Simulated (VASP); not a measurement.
ZnO:

```xyz
2
Lattice="0.0000 2.3145 2.3145 2.3145 0.0000 2.3145 2.3145 2.3145 0.0000" Properties=species:S:1:pos:R:3 pbc="T T T"
Zn    0.0000    0.0000    0.0000
O     3.4717    3.4717    3.4717
```

Measurements of this composition are mostly on another form, of space group No. 186.

```yaml
Program: VASP 6.6.1
Task: single point
Functional: PBE
Potentials_or_basis: VASP PAW PBE potentials, release 64 (Zn, O)
Cutoff: 520 eV
k_mesh: 10 × 10 × 10
Occupations: fermi-dirac, width 0.05 eV
Spin: no spin polarisation
```

On this cell: pressure 0.0 GPa; largest force zero by symmetry; band gap on the k mesh 0.62 eV, direct.

The same run follows on a disturbed copy (atoms moved at random, drawn with an rms of 0.05 Å):

```
Zn O
1.0
     0.00000    2.31450    2.31450
     2.31450    0.00000    2.31450
     2.31450    2.31450    0.00000
Zn O
1 1
Cartesian
  -0.0298 0.0672 -0.0367
  3.4932 3.4685 3.4603
```

Question: What does the disturbed cell give?

Answer: The energy moves by +11.4 meV/atom; pressure 0.5 GPa; largest force 0.484 eV/Å; band gap on the k mesh 0.62 eV, direct.

Forces in eV/Å, atoms in the order of the input:
```
Zn   0.270 -0.400  0.044
O   -0.270  0.400 -0.044
```

Stress tensor (GPa, compression positive):
```
 0.49  0.41 -2.72
 0.41  0.28  1.84
-2.72  1.84  0.68
```

Of two timed runs behind this (PBE single point; inputs of 2 atoms), the shorter needed 7.5 s of wall time and the longer 62 s, on one MPI rank of Intel Xeon Platinum 8559C (Emerald Rapids). Launch command: `mpirun -np 1 vasp_std > vasp.out`. The hosts were shared, so the times are rough.
